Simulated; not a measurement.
# GaNi under changes of volume

One of the cells (12.019 Å³/atom); the others are scaled copies at fixed shape and fractional positions:

```
CELL_PARAMETERS angstrom
2.88600 0.00000 0.00000
0.00000 2.88600 0.00000
0.00000 0.00000 2.88600
ATOMIC_POSITIONS crystal
Ga 0.00000 0.00000 0.00000
Ni 0.50000 0.50000 0.50000
```

| Quantity | Value |
| --- | --- |
| Program | unnamed code |
| Functional | LDA |
| Potentials or basis | all-electron LAPW, scalar-relativistic |
| Cutoff | 307 eV (chosen from the basis error) |
| Basis error allowed | 0.001 eV/atom |
| k mesh | 9 × 9 × 9 |
| Occupations | methfessel-paxton, width 0.2 eV |
| Spin | collinear spin, ferromagnetic start |
| Starting moments | [0.0, 1.0] μB |
| Hubbard terms | Ni d U = 5.3 eV |

| volume (Å³/atom) | energy over the lowest point (meV/atom) | pressure (GPa) |
| --- | --- | --- |
| 11.298 | 0.00 | 1.6 |
| 11.538 | 0.75 | -2.4 |
| 11.778 | 7.14 | -6.0 |
| 12.019 | 18.50 | -9.1 |
| 12.259 | 34.26 | -11.8 |
| 12.499 | 53.87 | -14.2 |
| 12.740 | ? | ? |

Question: What does the run at 12.740 Å³/atom give?

Answer: Energy over the lowest point 76.86 meV/atom; pressure -16.3 GPa.

Worked out: A Birch-Murnaghan fit of order 3 (a polynomial in V^(-2/3)) to the other rows has its minimum at 11.39 Å³/atom with B0 = V·E''(V) = 192 GPa and B' = 4.8. It gives 77.02 meV/atom at 12.740 Å³/atom, against the run's 76.86, and -dE/dV = -16.4 GPa, against -16.3.

Energies are extrapolated to zero smearing.

Caveats: the magnetic state may not be the lowest; U is the effective U less J, on atomic orbitals that reach past the spheres; the U is typed as a test and isn't derived for this compound; the starting moments weren't kept.

Cost: 7 timed runs behind this (LDA+U single point; inputs of 2 atoms) needed 18 s of wall time each, on 2 threads of Arm Neoverse V1. Launch command: `dft run input.yaml --threads 2 --pin off --max-ram 6144MiB --backend cpu --events-out ev --progress --plain --runs-dir out`. The hosts were shared with other jobs. The program was a development build.
